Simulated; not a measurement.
RbCl, DFT, LDA, all-electron LAPW, scalar-relativistic, run on 1 thread of Arm Neoverse V1 on a shared host.

The cell is COD entry 1011313, as deposited and not checked against the literature; nothing was relaxed. The listed cell was then made from it by scaling, straining or moving an atom.

Command: `dft run input.yaml --threads 1 --pin off --max-ram 3072MiB --backend cpu --events-out ev --progress --plain --runs-dir out`

```yaml
crystal:
  lattice:
    - [3.742, -0.01871, -0.01871]
    - [-0.01871, 3.742, -0.01871]
    - [-0.01871, -0.01871, 3.742]
  atoms:
    - { symbol: Rb, position: [0.0, 0.0, 0.0] }
    - { symbol: Cl, position: [0.5, 0.5, 0.5] }
kpoints:
  mp_grid: { grid: [7, 7, 7] }
  band_path:
    path:
      - [0.0, 0.0, 0.0]
      - [0.5, 0.0, 0.0]
      - [0.5, -0.5, 0.5]
      - [0.4901240068, -0.5098759932, 0.4901240068]
      - [0.4901240068, 0.4901240068, 0.4901240068]
      - [0.0, 0.0, 0.0]
      - [0.5, -0.5, 0.0]
    npoints: 5
scf:
  occupations: { method: fermi_dirac, width: 0.02 }
hamiltonian:
  xc: lda
  pseudopotentials: { kind: all_electron, lapw: { basis_error: 0.00025 } }
output:
  forces: true
  stress: true
  eigenvalues: true
```

Question: How large is the problem that the program sets up?

Answer: 44 irreducible k-points, 251 plane waves at Γ, 24 bands.

Question: About how long does it take, and how much memory does it use?

Answer: 11 s of wall time for 8 SCF iterations, with a peak of 0.3 GiB. Times on shared machines scatter by tens of per cent.
